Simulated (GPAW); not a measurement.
# Nb3Au (Pm-3n) in GPAW: single point with r2SCAN

Aim: the single point of Nb3Au with r2SCAN.

All numbers are computed with GPAW 26.7.0; they aren't measurements. Logs are shortened: lines on timing, memory, paths and dates and some standing lists are left out, and cuts for length are marked. The log counts tension as positive stress, the text compression.

### 1 The structure

Symmetry: Pm-3n, No. 223, cubic system. Conventional cell: a = 5.215 Å, b = 5.215 Å, c = 5.215 Å, α = 90.00°, β = 90.00°, γ = 90.00°. Au (site symmetry m-3) has 12 Nb at 2.92 Å as nearest neighbours. Nb (site symmetry -4m2) is surrounded by 2 Nb at 2.61 Å and 4 Au at 2.92 Å.

### 2 Single point, r2SCAN

File run.py:

```python
from ase import Atoms
from ase.dft.bandgap import bandgap
from ase.io import write
from ase.units import GPa
from gpaw import GPAW, PW

atoms = Atoms(['Au', 'Au', 'Nb', 'Nb', 'Nb', 'Nb', 'Nb', 'Nb'],
              cell=[[5.215, 0.0, 0.0],
                    [0.0, 5.215, 0.0],
                    [0.0, 0.0, 5.215]],
              scaled_positions=[[0.5, 0.5, 0.5],
                                [0.0, 0.0, 0.0],
                                [0.0, 0.5, 0.25],
                                [0.0, 0.5, 0.75],
                                [0.5, 0.25, 0.0],
                                [0.75, 0.0, 0.5],
                                [0.5, 0.75, 0.0],
                                [0.25, 0.0, 0.5]],
              pbc=True)

calc = GPAW(mode=PW(400),
            xc='MGGA_X_R2SCAN+MGGA_C_R2SCAN',
            kpts={'size': (4, 4, 4), 'gamma': True},
            occupations={'name': 'fermi-dirac', 'width': 0.05},
            setups={'Nb': '5'},
            nbands=-37,
            maxiter=120,
            txt='gpaw.txt')
atoms.calc = calc
energy = atoms.get_potential_energy()
forces = atoms.get_forces()
stress = atoms.get_stress()
calc.write('gs.gpw')
write('result.traj', atoms)
print(f'Energy: {energy:.6f} eV')
print('Forces (eV/A):')
print(forces.round(4))
print('Stress (GPa):', (stress / GPa).round(3))
print('Fermi level:', round(calc.get_fermi_level(), 4), 'eV')
print(f'Gap: {bandgap(calc)[0]:.4f} eV, direct: {bandgap(calc, direct=True)[0]:.4f} eV')
```

Potentials or basis: GPAW PAW data sets (gpaw-data 1.2.1), other valence, pw.

On the command line:

```bash
$ OMP_NUM_THREADS=1 python run.py
```

gpaw.txt:

```text
__  _  _
 | _ |_)|_||  |
 |__||  | ||/\| - 26.7.0

Input parameters:
  mode=PW(ecut=400.0),
  kpts=MonkhorstPack(size=(4, 4, 4), gamma=True),
  maxiter=120,
  nbands=-37,
  occupations=Occupations(name='fermi-dirac', width=0.05),
  setups={'Nb': '5'},
  xc=XC(name='MGGA_X_R2SCAN+MGGA_C_R2SCAN')

Diagonalizing LCAO Hamiltonian
Converting LCAO to pw mode
    .------------.
   /|            |
  / |            |
 *Nb|            |
 |  |            |
 |  |    Au      |
 |NbNb-----Nb----.
 | /      Nb    /
 |/     Nb     /
 Au-----------*

Atoms  # Å, Bohr magnetons
|   | symbol |        x |        y |        z |    initial magnetic moments |
|---|--------|----------|----------|----------|-----------------------------|
| 0 |     Au | 2.607500 | 2.607500 | 2.607500 | ( 0.0000,  0.0000,  0.0000) |
| 1 |     Au | 0.000000 | 0.000000 | 0.000000 | ( 0.0000,  0.0000,  0.0000) |
| 2 |     Nb | 0.000000 | 2.607500 | 1.303750 | ( 0.0000,  0.0000,  0.0000) |
| 3 |     Nb | 0.000000 | 2.607500 | 3.911250 | ( 0.0000,  0.0000,  0.0000) |
| 4 |     Nb | 2.607500 | 1.303750 | 0.000000 | ( 0.0000,  0.0000,  0.0000) |
| 5 |     Nb | 3.911250 | 0.000000 | 2.607500 | ( 0.0000,  0.0000,  0.0000) |
| 6 |     Nb | 2.607500 | 3.911250 | 0.000000 | ( 0.0000,  0.0000,  0.0000) |
| 7 |     Nb | 1.303750 | 0.000000 | 2.607500 | ( 0.0000,  0.0000,  0.0000) |

Unit cell  # Å
| periodic |        x |        y |        z |  lengths |    angles |
|----------|----------|----------|----------|----------|-----------|
|      yes | 5.215000 | 0.000000 | 0.000000 | 5.215000 | 90.000000 |
|      yes | 0.000000 | 5.215000 | 0.000000 | 5.215000 | 90.000000 |
|      yes | 0.000000 | 0.000000 | 5.215000 | 5.215000 | 90.000000 |

Number of symmetries: 24
Symmetry operations  # r_c * U_cc + t_c -> r_c
|    | kind |            matrix            |
|----|------|------------------------------|
|  0 |  E   |  1, 0, 0,  0, 1, 0,  0, 0, 1 |
|  1 |  σ   |  1, 0, 0,  0, 1, 0,  0, 0,-1 |
|  2 |  σ   |  1, 0, 0,  0,-1, 0,  0, 0, 1 |
|  3 |  C2  |  1, 0, 0,  0,-1, 0,  0, 0,-1 |
|  4 |  C3  |  0, 1, 0,  0, 0, 1,  1, 0, 0 |
|  5 |  S6  |  0, 1, 0,  0, 0, 1, -1, 0, 0 |
|  6 |  S6  |  0, 1, 0,  0, 0,-1,  1, 0, 0 |
|  7 |  C3  |  0, 1, 0,  0, 0,-1, -1, 0, 0 |
|  8 |  C3  |  0, 0, 1,  1, 0, 0,  0, 1, 0 |
|  9 |  S6  |  0, 0, 1,  1, 0, 0,  0,-1, 0 |
| 10 |  S6  |  0, 0, 1, -1, 0, 0,  0, 1, 0 |
| 11 |  C3  |  0, 0, 1, -1, 0, 0,  0,-1, 0 |
| 12 |  S6  |  0, 0,-1,  1, 0, 0,  0, 1, 0 |
| 13 |  C3  |  0, 0,-1,  1, 0, 0,  0,-1, 0 |
| 14 |  C3  |  0, 0,-1, -1, 0, 0,  0, 1, 0 |
| 15 |  S6  |  0, 0,-1, -1, 0, 0,  0,-1, 0 |
| 16 |  S6  |  0,-1, 0,  0, 0, 1,  1, 0, 0 |
| 17 |  C3  |  0,-1, 0,  0, 0, 1, -1, 0, 0 |
| 18 |  C3  |  0,-1, 0,  0, 0,-1,  1, 0, 0 |
| 19 |  S6  |  0,-1, 0,  0, 0,-1, -1, 0, 0 |
| 20 |  σ   | -1, 0, 0,  0, 1, 0,  0, 0, 1 |
| 21 |  C2  | -1, 0, 0,  0, 1, 0,  0, 0,-1 |
| 22 |  C2  | -1, 0, 0,  0,-1, 0,  0, 0, 1 |
| 23 |  i   | -1, 0, 0,  0,-1, 0,  0, 0,-1 |

BZ-sampling:
  Number of BZ points: 64
  Number of IBZ points: 11

  Monkhorst-Pack size: [4, 4, 4]
  Monkhorst-Pack shift: [0.125, 0.125, 0.125]

K-points  # in reciprocal-cell coordinates
|     |                                coordinates |     weight |
|-----|--------------------------------------------|------------|
|   0 | (  0.00000000,   0.00000000,   0.00000000) | 0.01562500 |
|   1 | (  0.25000000,   0.00000000,   0.00000000) | 0.09375000 |
|   2 | (  0.25000000,   0.25000000,   0.00000000) | 0.18750000 |
|   3 | (  0.25000000,   0.25000000,   0.25000000) | 0.12500000 |
|   4 | (  0.50000000,   0.00000000,   0.00000000) | 0.04687500 |
|   5 | (  0.50000000,   0.00000000,   0.25000000) | 0.09375000 |
|   6 | (  0.50000000,   0.25000000,   0.00000000) | 0.09375000 |
|   7 | (  0.50000000,   0.25000000,   0.25000000) | 0.18750000 |
|   8 | (  0.50000000,   0.50000000,   0.00000000) | 0.04687500 |
|   9 | (  0.50000000,   0.50000000,   0.25000000) | 0.09375000 |
| ... |                                            |            |
|  10 | (  0.50000000,   0.50000000,   0.50000000) | 0.01562500 |

Plane wave coefficients: 2612
Cutoff: 400.0 eV

Spin-components: 1 (collinear spins)
Bands:           63
Projectors:      48
Spin-degeneracy: 2
Datatype:        complex128

Parallelization:
  kpt:    1
  domain: 1
  band:   1

Density:
  Valence electrons: 52.0
  Components: 1
  Grid points: [25 25 25]
  Charge: 0.0  # |e|

Potential:
  Grid points: [25 25 25]

species:
  Au:
    name:    Gold
    Z:       79.0
    valence: 11
    core:    68
    charge:  0.0  # [|e|]
    compensation charges:
      type: gauss
      rc: 0.42  # [Å]
      lmax: 2
    cutoffs:
      filter: 2.33  # [Å]
      core: 2.81  # [Å]
    projectors
    | kind |    occ | energy [eV] | rcut [Å] |
    |------|--------|-------------|----------|
    |   6s |  1.000 |      -5.728 |    1.323 |
    |   6p |  0.000 |      -0.775 |    1.323 |
    |   5d | 10.000 |      -6.891 |    1.323 |
    |    s |        |      21.484 |    1.323 |
    |    p |        |      26.436 |    1.323 |
    |    d |        |      20.321 |    1.323 |

    Using partial waves for Au as LCAO basis

  Nb:
    name:    Niobium
    Z:       41.0
    valence: 5
    core:    36
    charge:  0.0  # [|e|]
    compensation charges:
      type: gauss
      rc: 0.44  # [Å]
      lmax: 2
    cutoffs:
      filter: 2.73  # [Å]
      core: 3.66  # [Å]
    projectors
    | kind |    occ | energy [eV] | rcut [Å] |
    |------|--------|-------------|----------|
    |   5s |  1.000 |      -3.980 |    1.535 |
    |   5p |  0.000 |      -1.112 |    1.535 |
    |   4d |  4.000 |      -3.041 |    1.376 |
    |    s |        |      23.232 |    1.535 |
    |    p |        |      26.100 |    1.535 |
    |    d |        |      24.171 |    1.376 |

    Using partial waves for Nb as LCAO basis

Reference energy: -1656633.428915  # eV

eigensolver:
  PPCG
  Converge bands: occupied
  niter=2

density mixing:
  MSR1-Mixer
  Pratt-step length: 0.05
  Maximum mixing coefficient: 0.75
  Old densities: 10
  SVD Regularization: 0.005
  Good broyden scale: 1.0
  Trust region scale: 1.0
  Backstep threshold: 4.0
  History deletion threshold: 6.0
  Fourier metric: weight=20.0, sigma=0.015

occupation numbers:
  Fermi-Dirac:
    width: 0.0500  # eV

poisson solver:
  ecut: 3200.0  # eV

xc functional:
  name: MGGA_X_R2SCAN+MGGA_C_R2SCAN with 2 nearest neighbor stencil

convergence criteria:
- Maximum [total energy] change in last 3 cyles: 0.0005 eV / valence electron
- Maximum integral of absolute [dens]ity change: 0.0001 electrons / valence electron
- Maximum integral of absolute [eigenst]ate change: 4e-08 eV^2 / valence electron
maximum number of iterations: 120

SCF iterations
|iter     | |      energy | eigst |  dens |
|---------|-|-------------|-------|-------|
|iter:   1| | -171.679927 | +0.22 |       |
|iter:   2| | -171.512421 | -1.21 | -0.71 |
|iter:   3| | -168.797764 | -1.26 | -0.76 |
|iter:   4| | -168.279669 | -1.36 | -1.12 |
|iter:   5| | -168.355880 | -1.90 | -1.91 |
|iter:   6| | -168.402972 | -1.88 | -2.25 |
|iter:   7| | -168.419573 | -2.32 | -2.55 |
|iter:   8| | -168.432311 | -2.36 | -2.71 |
|iter:   9| | -168.436287c| -2.77 | -2.81 |
|iter:  10| | -168.438340c| -3.07 | -2.91 |
|iter:  11| | -168.439611c| -3.26 | -3.06 |
|iter:  12| | -168.440228c| -3.80 | -3.08 |
|iter:  13| | -168.440404c| -4.16 | -3.52 |
|iter:  14| | -168.440488c| -4.49 | -3.91 |
|iter:  15| | -168.440511c| -4.95 | -4.08c|
|iter:  16| | -168.440523c| -5.36 | -4.73c|
|iter:  17| | -168.440527c| -5.68 | -4.73c|
|iter:  18| | -168.440529c| -6.07 | -4.84c|
|iter:  19| | -168.440530c| -6.40 | -5.07c|
|iter:  20| | -168.440530c| -6.69 | -5.48c|
|iter:  21| | -168.440530c| -7.09 | -5.22c|
|iter:  22| | -168.440530c| -7.37 | -5.79c|
|iter:  23| | -168.440530c| -7.72c| -5.97c|

Converged in 23 steps
Energy contributions relative to reference atoms: (reference = -1656633.428915)

Energy contributions:
  Kinetic:         -67.518823
  Coulomb:          31.601818
  Zero:              2.051819
  External:          0.000000
  Xc:             -134.537907
  Entropy:          -0.074876
  Spinorbit:         0.000000
  ----------------------------
  Free energy:    -168.477968
  Extrapolated:   -168.440530

dipole moment: (-46.405233, -46.405233, -46.405233)  # |e|*Ang

Fermi level: 10.379
Eigenvalues  # (at kpt = [0.000, 0.000, 0.000])
| band index |      eig [eV] | occ [0-2] |
|------------|---------------|-----------|
|          0 |         2.123 |     2.000 |
|        ... |               |           |
|         17 |         7.889 |     2.000 |
|         18 |         7.889 |     2.000 |
|         19 |         8.001 |     2.000 |
|         20 |         8.001 |     2.000 |
|         21 |         8.621 |     2.000 |
|         22 |         8.980 |     2.000 |
|         23 |         8.980 |     2.000 |
|         24 |         8.980 |     2.000 |
|         25 |        10.394 |     0.846 |
|         26 |        10.394 |     0.846 |
|         27 |        10.541 |     0.075 |
|         28 |        10.541 |     0.075 |
|         29 |        10.541 |     0.075 |
|         30 |        12.785 |     0.000 |
|         31 |        12.785 |     0.000 |
|         32 |        12.785 |     0.000 |
|        ... |               |           |
|         62 |        24.645 |     0.000 |

No gap
No difference between direct/indirect transitions

Forces  # eV/Ang
|        x |        y |        z |
|----------|----------|----------|
| -0.00000 |  0.00000 |  0.00000 |  # Au   0
|  0.00000 |  0.00000 |  0.00000 |  # Au   1
| -0.00000 |  0.00000 |  0.00003 |  # Nb   2
|  0.00000 |  0.00000 | -0.00003 |  # Nb   3
|  0.00000 |  0.00003 |  0.00000 |  # Nb   4
| -0.00003 |  0.00000 |  0.00000 |  # Nb   5
|  0.00000 | -0.00003 |  0.00000 |  # Nb   6
|  0.00003 |  0.00000 |  0.00000 |  # Nb   7

Stress tensor  # eV/Ang^3
|        x |        y |        z |
|----------|----------|----------|
| 0.004256 | 0.000000 | 0.000000 |
| 0.000000 | 0.004256 | 0.000000 |
| 0.000000 | 0.000000 | 0.004256 |

# Writing to gs.gpw (mode='')
```

It took 4.8 min on 1 thread of Intel Xeon Platinum 8259CL at 2.50GHz (Skylake/Cascade Lake), shared host; peak memory 0.41 GiB.

These settings aren't checked as converged: the numbers below hold their error.

Results:

```
Free energy            : -168.4780 eV
Pressure               : -0.7 GPa
Band gap on the k mesh : none (metal or under the smearing width)
```

Caveat: with these Cu and Au data sets, volumes or pressures lay over 1.5 % or 2 GPa off other programs in two to four cells of ten; the cutoff is short for stress and forces, so pressures can be off by a GPa or more; the PAW data sets were made with another functional, which shifts forces and pressure a little.
